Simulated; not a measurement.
# Two inputs for MgSb₂O₆

Cell: a Materials Project structure (computed, not necessarily an observed phase), atoms as given.

Space group P4_2/mnm (No. 136); a = 4.6624, c = 9.2637 Å.

```csv
site,Wyckoff,site symmetry,x,y,z
Mg,2a,m.mm,0.0000,0.0000,0.0000
Sb,4e,2.mm,0.5000,0.5000,0.8323
O7,8j,..m,0.6984,0.6984,0.6719
O13,4f,m.2m,0.3099,0.3099,0.0000
```

One atom of each set is listed.

Reference run. Computed with an electronic-structure code: DFT, PBE, plane waves and PAW, scalar-relativistic, 420 eV cutoff, Γ-centred 5×5×3 k-points, Fermi–Dirac smearing 0.02 eV.

Question: The input is changed as follows: `hamiltonian.xc`: pbe → rpbe; `scf.lower_state_search`: not typed → off. What happens to V_zz (10²¹ V/m²) and η?

Answer: 

| site | V_zz reference | η reference | V_zz changed | η changed |
| --- | --- | --- | --- | --- |
| Mg | 0.71 | 0.01 | 0.75 | 0.07 |
| Sb | -4.19 | 0.27 | -4.28 | 0.27 |
| O7 | 11.62 | 0.82 | 11.72 | 0.82 |
| O13 | -10.43 | 0.93 | -10.50 | 0.93 |

The largest change of V_zz is on O7, from 11.62 to 11.72. In per cent, |V_zz| changes by +5 on Mg, +2 on Sb, +1 on O (all sites that start above 0.5). Its pressure is 13 GPa, against 9 GPa in the reference run. SCF iterations: 7 and 7.

On the reference run: At this cell the PBE pressure is 9 GPa, so with PBE the cell would grow if it were relaxed. The entry's cell may itself be off. The largest force is 0.4 eV/Å, so the atoms aren't at the calculated equilibrium and relaxing them would move these values. Without spin–orbit coupling (the program notes it for Sb) the gradients can shift by some per cent, and by up to a factor of two, as the program warns. With these PAW files V_zz is typically within 2 to 3 % of all-electron values, but misses above 10 % occur on Sb.

Cost: of two timed runs behind this (inputs of 18 atoms), the shorter needed 37 s of wall time and the longer 38 s, on one thread of Arm Neoverse N1. Launch command: `dft run input.yaml --threads 1 --pin off --max-ram 2560MiB --backend cpu --events-out ev --progress --plain --runs-dir out`. The hosts were shared, and the program was a development build.
